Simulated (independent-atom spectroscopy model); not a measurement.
# Photoelectron survey of PdSeO₄

Material: PdSeO₄, density 4.126 g/cm³ (from a DFT-relaxed cell). Simulated without chemical shifts from Dirac-Slater cross sections, dipole angular factors and TPP-2M paths; analyser transmission is flat. The TPP-2M gap parameter is set to 0, which shortens the paths if the solid is an insulator. At this photon energy non-dipole terms are ignored and TPP-2M is extrapolated. Listed are full shells bound by more than 14 eV, with kinetic energy above 150 eV and area above 1 % of the strongest (a doublet is listed only if both partners pass the cuts on binding and kinetic energy, and then whole if its stronger partner passes 1 %); Auger lines and the 2s levels of N, O and F are left out, and shallow levels are bands in real solids.

Conditions: photon energy 2984.3 eV, 54.7° between source and analyser.

```
binding energy (eV)  assignment  relative intensity
               50.9    Pd 4p3/2                10.1
               54.6    Se 3d5/2                 4.1
               55.5    Se 3d3/2                 2.9
               55.7    Pd 4p1/2                 5.5
               87.1       Pd 4s                 5.9
              160.7    Se 3p3/2                18.9
              166.5    Se 3p1/2                10.0
              229.6       Se 3s                13.1
              335.2    Pd 3d5/2                34.3
              340.5    Pd 3d3/2                24.0
              532.0        O 1s                50.2
              532.3    Pd 3p3/2                56.3
              559.9    Pd 3p1/2                29.6
              671.6       Pd 3s                25.7
             1433.9    Se 2p3/2               100.0
             1474.3    Se 2p1/2                52.0
             1652.0       Se 2s                42.6
```

Problem. How do the shares of the listed intensity compare with the atomic fractions?

Solution. Se: 50.2 % of the intensity, 16.7 % of the atoms; Pd: 39.5 % of the intensity, 16.7 % of the atoms; O: 10.3 % of the intensity, 66.7 % of the atoms. Subshell cross sections and mean free paths differ from peak to peak.
